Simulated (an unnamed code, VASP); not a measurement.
# Two plane-wave programs on GaP

```
Ga P
1.0
     3.86160    0.00000    0.00000
    -1.93080    3.34424    0.00000
     0.00000    0.00000    6.31831
Ga P
2 2
Direct
  0.66667 0.33333 0.50006
  0.33333 0.66667 0.00006
  0.66667 0.33333 0.87394
  0.33333 0.66667 0.37394
```

Alike in both runs: task single point; functional PBEsol; k mesh 9 × 9 × 4; occupations gaussian, width 0.05 eV; no spin polarisation.

|  | VASP | unnamed code |
| --- | --- | --- |
| version | VASP 6.6.1 | unnamed code |
| potentials or method | VASP PAW PBE potentials, release 64 (Ga_d, P) | scalar-relativistic, plane waves, PAW |
| plane-wave cutoff (eV) | 520 | 420 |
| valence electrons in the cell | 36 | 36 |

The unnamed code gave:

- gap on the k mesh at the Fermi level (eV): 1.19
- least direct gap on the mesh (eV): 1.19
- pressure (GPa): -1.2
- largest component of the traceless stress (GPa): 0.91
- rms of the force components (eV/Å): 0.039

Question: Estimate VASP's values.

Answer: gap on the k mesh at the Fermi level (eV): 1.19; least direct gap on the mesh (eV): 1.19; pressure (GPa): -1.3; largest component of the traceless stress (GPa): 0.91; rms of the force components (eV/Å): 0.039.

Atom by atom the forces differ by 0.000 eV/Å (rms over components).

Caveats: the PAW data sets were made with another functional, which shifts forces and pressure a little (VASP); an odd mesh through Γ misses points on the zone boundary, where band edges often lie. As with any semilocal functional, this PBEsol gap is likely too small.

Cost of the runs:

|  | VASP | unnamed code |
| --- | --- | --- |
| wall time | not given | 2.9 s |
| run on | 1 core | 1 thread |
| processor | Intel Xeon 6975P-C (Granite Rapids) | Intel Xeon 6975P-C (Granite Rapids) |
| launch command | `mpirun -np 1 vasp_std > vasp.out` | `dft run input.yaml --threads 1 --pin off --max-ram 2048MiB --backend cpu --events-out ev --progress --plain --runs-dir out` |

Each run was timed once on a shared host, so it is rough. A run may also have computed things that aren't shown. The unnamed code was a development build. These times show the scale of the cost.
